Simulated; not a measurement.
## Settings and field gradients in KCaF₃

Cell: a computed structure from the Materials Project (it need not be an observed phase).

Space group Pnma (No. 62); a = 6.2206, b = 8.7158, c = 6.1278 Å.

| site | Wyckoff | site symmetry | x | y | z |
| --- | --- | --- | --- | --- | --- |
| K | 4c | .m. | 0.0397 | 0.2500 | 0.4912 |
| Ca | 4a | -1 | 0.0000 | 0.0000 | 0.0000 |
| F9 | 8d | 1 | 0.2919 | 0.4570 | 0.2067 |
| F17 | 4c | .m. | 0.9715 | 0.2500 | 0.9183 |

One atom of each set is listed.

Reference run. The numbers come from a DFT calculation (PBE, plane waves and PAW, scalar-relativistic, 420 eV cutoff, Γ-centred 4×3×4 k-points, Fermi–Dirac smearing 0.02 eV).

It gives V_zz (10²¹ V/m²) K -1.17 (η 0.35), F17 1.16 (η 0.09), Ca 0.42 (η 0.44), among others. Each of these runs changes the input as listed (caps on SCF iterations aside):

A. hamiltonian.xc: pbe → pbesol; scf.occupations.method: fermi_dirac → methfessel_paxton; scf.occupations.width: 0.02 → 0.15
B. scf.occupations.width: 0.02 → not typed; scf.occupations.method: fermi_dirac → tetrahedron_uncorrected; kpoints.mp_grid.shift: not typed → [0.5, 0.5, 0.5]

Task: How does each run end, and how far do the gradients move?

Result: 

| run | K V_zz (η) | F17 V_zz (η) | Ca V_zz (η) | largest change of a gradient tensor, all atoms | note |
| --- | --- | --- | --- | --- | --- |
| A | -1.11 (0.34) | 1.24 (0.15) | 0.41 (0.43) | 0.08 | converged; another functional |
| B | -1.17 (0.35) | 1.16 (0.09) | 0.42 (0.44) | 0.00 | converged |

Run A moves them most, on F17 (V_zz from 1.16 to 1.24); against its own size the tensor moves most on F9 among sites above 0.3 (by 0.08, V_zz from 1.11 to 1.19).

In run A the shift comes from hamiltonian.xc: the other keys steer the path to self-consistency or leave the density as it is (the gap is far wider than the smearing).

Time and hardware: 3 timed runs behind this (inputs of 20 atoms) took 16 to 59 s of wall time each, on one thread of Arm Neoverse V2. Launch command: `dft run input.yaml --threads 1 --pin off --max-ram 2560MiB --backend cpu --events-out ev --progress --plain --runs-dir out`. The hosts were shared, and the program was a development build.
